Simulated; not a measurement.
Input and command of a calculation (plane waves; scalar-relativistic PAW potentials unless the input names others):

```yaml
crystal:
  lattice:
    - [4.307614419, 0.0, 0.0]
    - [-2.1538072095, 3.7305035166, 0.0]
    - [0.0, 0.0, 5.22585497]
  atoms:
    - { symbol: Ba, position: [0.0, 0.0, 0.0430551558], spin: 2.0 }
    - { symbol: Al, position: [0.66666667, 0.33333333, 0.5] }
    - { symbol: Si, position: [0.33333333, 0.66666667, 0.5] }
basis:
  ecutwfc: 420
kpoints:
  mp_grid: { grid: [12, 12, 8] }
hamiltonian:
  xc: pbe
scf:
  occupations: { method: gaussian, width: 0.1 }
  max_iter: 75
output:
  forces: true
  eigenvalues: true
  stress: true
```

```bash
dft run input.yaml --threads 1 --pin off --max-ram 1331MiB --backend cpu --events-out ev --progress --plain --runs-dir out
```

Will this input run?

The program refuses it, because of a moment without spin polarisation (crystal.atoms[0].spin: not typed → 2.0). Without that key it is accepted.

Abridged log:
```
Error: inconsistent input (magnetization.spin_polarized): false but per-atom `spin:`, `per_species`, `initial_magnetization`, `magnetic_field`, or `spin_locking` is set
```